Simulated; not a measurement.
# Does relaxation matter for the field gradients of MgF2 with Te replacing F?

Start: a supercell of MgF2 (rutile type, P4_2/mnm) built from an entry of the Crystallography Open Database (COD), with all atoms left at the host's positions.

Space group Pmm2 (No. 25); a = 6.5407, b = 9.1560, c = 6.5407 Å.

| site | Wyckoff | site symmetry | x | y | z |
| --- | --- | --- | --- | --- | --- |
| Mg1 | 1a | mm2 | 0.0000 | 0.0000 | 0.0000 |
| Mg2 | 2g | m.. | 0.0000 | 0.3333 | 0.0000 |
| Mg4 | 1c | mm2 | 0.5000 | 0.0000 | 0.5000 |
| Mg5 | 2h | m.. | 0.5000 | 0.3333 | 0.5000 |
| Mg7 | 2g | m.. | 0.0000 | 0.1667 | 0.5000 |
| Mg8 | 1b | mm2 | 0.0000 | 0.5000 | 0.5000 |
| Mg10 | 2h | m.. | 0.5000 | 0.1667 | 0.0000 |
| Mg11 | 1d | mm2 | 0.5000 | 0.5000 | 0.0000 |
| Te | 1a | mm2 | 0.0000 | 0.0000 | 0.3030 |
| F14 | 2g | m.. | 0.0000 | 0.3333 | 0.3030 |
| F16 | 1c | mm2 | 0.5000 | 0.0000 | 0.8030 |
| F17 | 2h | m.. | 0.5000 | 0.3333 | 0.8030 |
| F19 | 4i | 1 | 0.3030 | 0.1667 | 0.5000 |
| F20 | 2f | .m. | 0.3030 | 0.5000 | 0.5000 |
| F22 | 4i | 1 | 0.8030 | 0.1667 | 0.0000 |
| F23 | 2f | .m. | 0.8030 | 0.5000 | 0.0000 |
| F25 | 1a | mm2 | 0.0000 | 0.0000 | 0.6970 |
| F26 | 2g | m.. | 0.0000 | 0.3333 | 0.6970 |
| F28 | 1c | mm2 | 0.5000 | 0.0000 | 0.1970 |
| F29 | 2h | m.. | 0.5000 | 0.3333 | 0.1970 |

One atom of each set is listed; the run and its k-mesh use a cell of 36 atoms with edges of 6.54, 6.54, 9.16 Å.

Computed with an electronic-structure code: DFT, PBE, plane waves and PAW, scalar-relativistic, 420 eV cutoff, Γ-centred 3×3×2 k-points, Fermi–Dirac smearing 0.01 eV, cell charge -1.

The largest force at the start is 13 eV/Å. Relaxing the ions at fixed cell moves them by 0.463 Å at most (atom 1, Mg) and 0.226 Å rms.

| site | moved (Å) | first shell before | first shell after | V_zz before (10²¹ V/m²) | η before |
| --- | --- | --- | --- | --- | --- |
| Mg1 | 0.463 | 1 Te at 1.98 Å, 5 F at 1.98–2.00 Å | 5 F at 1.71–2.13 Å, 1 Te at 2.28 Å | -4.15 | 0.17 |
| Mg2 | 0.106 | 6 F at 1.98–2.00 Å | 6 F at 1.95–2.01 Å | 0.73 | 0.32 |
| Mg4 | 0.047 | 6 F at 1.98–2.00 Å | 6 F at 1.99–2.08 Å | 0.57 | 0.43 |
| Mg5 | 0.078 | 6 F at 1.98–2.00 Å | 6 F at 1.92–2.01 Å | 0.65 | 0.80 |
| Mg7 | 0.358 | 5 F at 1.98–2.00 Å, 1 Te at 2.00 Å | 5 F at 1.89–2.02 Å, 1 Te at 2.47 Å | -3.16 | 0.17 |
| Mg8 | 0.004 | 6 F at 1.98–2.00 Å | 6 F at 1.89–1.98 Å | 0.62 | 0.87 |
| Te | 0.170 | 3 Mg at 1.98–2.00 Å | 3 Mg at 2.28–2.47 Å | -26.3 | 0.78 |
| F14 | 0.107 | 3 Mg at 1.98–2.00 Å | 3 Mg at 1.89–2.01 Å | -4.14 | 0.94 |
| F16 | 0.033 | 3 Mg at 1.98–2.00 Å | 3 Mg at 1.98–2.00 Å | -5.07 | 0.23 |
| F19 | 0.244 | 3 Mg at 1.98–2.00 Å | 3 Mg at 1.92–2.08 Å | -4.81 | 0.37 |
| F22 | 0.421 | 3 Mg at 1.98–2.00 Å | 3 Mg at 1.97–2.13 Å | -5.79 | 0.38 |
| F25 | 0.188 | 3 Mg at 1.98–2.00 Å | 3 Mg at 1.71–1.96 Å | -3.45 | 0.93 |
| F26 | 0.254 | 3 Mg at 1.98–2.00 Å | 3 Mg at 1.89–1.99 Å | -4.68 | 0.37 |

Q: How do the gradients change?

A: 

```csv
site,V_zz after,η after,change of V_zz
Mg1,-6.53,0.11,-2.38
Mg2,-0.99,0.07,–
Mg4,1.15,0.81,+0.58
Mg5,-0.85,0.24,–
Mg7,-2.11,0.27,+1.05
Mg8,1.09,0.10,–
Te,-12.06,0.22,+14.21
F14,5.11,0.56,–
F16,-4.72,0.45,+0.35
F19,-5.38,0.52,-0.57
F22,-5.76,0.38,+0.03
F25,5.75,0.05,–
F26,-4.42,0.84,+0.26
```

The largest change of V_zz along a kept axis is on Te, from -26.3 to -12.06. In per cent, |V_zz| changes by -33 to +100 on Mg, -54 on Te, -7 to +12 on F (all sites that start above 0.5, bar those whose gradient vanishes or changes sign or whose main axis turns by over 40°). Where |V_zz| stays above 0.1 and the axes keep their order, η moves most on F26, from 0.37 to 0.84. On Te, Mg4 V_xx and V_yy change places (or their axes turn by over 50°), so the two values of η hide a larger change. On F14, F25, Mg2, Mg5, Mg8 the largest principal value lies along another axis in the second run, so the two V_zz can't be compared directly. The table leaves out 7 of the 20 sites, with |V_zz| up to 6.72; their tensors move by 0.80 at most along any direction. The statements above cover all sites. The host's own positions weren't relaxed first, so part of the change far from the defect can be the host's relaxation.

The defect repeats with the cell of 36 atoms, so it feels its images: sites between two images don't show the values beside a lone defect, and zeros or small values of η there can come from the images' arrangement. F and Mg carry a gradient in the pure host already, so the values there aren't the defect's effect alone. A uniform background compensates the cell's charge. Without spin–orbit coupling the gradients at and beside Te can be off by some per cent, at some sites by more.
Before: The cell keeps the host's lattice, where the PBE pressure is 20 GPa (in a charged cell this depends on the convention for the mean potential). The neighbours have not yet relaxed around the defect (largest force 13 eV/Å), so the values at and beside it are those of a strained start, not of the defect in a real crystal.
After: The relaxation keeps the site symmetry mm2 of the start, so the impurity can move only along its axis; a start off the site could end lower. The cell keeps the host's lattice, where the PBE pressure is 13 GPa (in a charged cell this depends on the convention for the mean potential).

Cost: of two timed runs behind this (inputs of 36 atoms), the shorter took 58 s of wall time and the longer 3.8 min, on one thread of Intel Xeon Platinum 8375C (Ice Lake). Launch command: `dft run input.yaml --threads 1 --pin off --max-ram 3072MiB --backend cpu --events-out ev --progress --plain --runs-dir out`. The machines were shared, and the program was a development build.
